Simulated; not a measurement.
## Bands of FeAgO2

```
Fe Ag O
1.0
     1.51955    0.87731    6.19667
    -1.51955    0.87731    6.19667
     0.00000   -1.75463    6.19667
Fe Ag O
1 1 2
Direct
  0.50000 0.50000 0.50000
  0.00000 0.00000 0.00000
  0.11120 0.11120 0.11120
  0.88880 0.88880 0.88880
```

Atom numbers follow the list: Fe1, Ag2, O3, O4.

The cell is COD entry 4331398, as deposited and not checked against the literature; nothing was relaxed.

Semilocal functionals without U often leave such compounds metallic or with too small a gap, and the real magnetic order may differ.

The magnetic state is the one reached from the start moments; no search over orders was made, so it needn't be the ground state.

All numbers below come from an electronic-structure code, DFT, PBE, all-electron LAPW, scalar-relativistic.

Settings: a Γ-centred 13×13×13 k mesh, Fermi–Dirac smearing of 0.05 eV, basis error target 1 meV/atom, spin-polarised from start moments Fe1 3 μB, ending with a cell moment of 4.69 μB.

Points in fractions of the reciprocal vectors of this cell: Γ (0, 0, 0), T (0.5, 0.5, 0.5), H2 (0.82, 0.18, 0.5), H0 (0.5, -0.18, 0.18), L (0.5, 0, 0), S0 (0.34, -0.34, 0), S2 (0.66, 0, 0.34), F (0.5, 0, 0.5). The path joins them by straight lines in the order Γ–T–H2–H0–L–Γ–S0–S2–F; legs that retrace an earlier one aren't tabulated. Energies are in eV from the Fermi level.

List the spin-down levels at Γ between -5 and 5 eV.

-4.75 (×2), -3.99 (×2), -3.11, -2.97 (×2), -2.03 (×2), -0.02 (×2), 0.03, 1.77, 2.70 (×2).

List the spin-down levels at L between -5 and 5 eV.

-4.91, -4.29, -4.04, -4.01, -2.79, -2.72, -2.27, -0.81, -0.16, 0.56, 0.68, 2.09, 2.46, 2.79.

List the spin-down levels at F between -5 and 5 eV.

-4.94, -4.60, -3.51, -3.41, -3.23, -2.84, -2.72, -1.41, 0.18, 0.56, 0.70, 2.11, 2.61, 2.76.

What is the band gap?

None at this level of theory (metallic, semimetallic, or a small gap that the functional closes).

The run behind this (4 atoms in its input) took 11 min of wall time on one thread of Arm Neoverse V2, with a peak memory of 2.6 GiB. The command was `dft run input.yaml --threads 1 --pin off --max-ram 6144MiB --backend cpu --events-out ev --progress --plain --runs-dir out`. The host was shared with other jobs. The program was a development build.
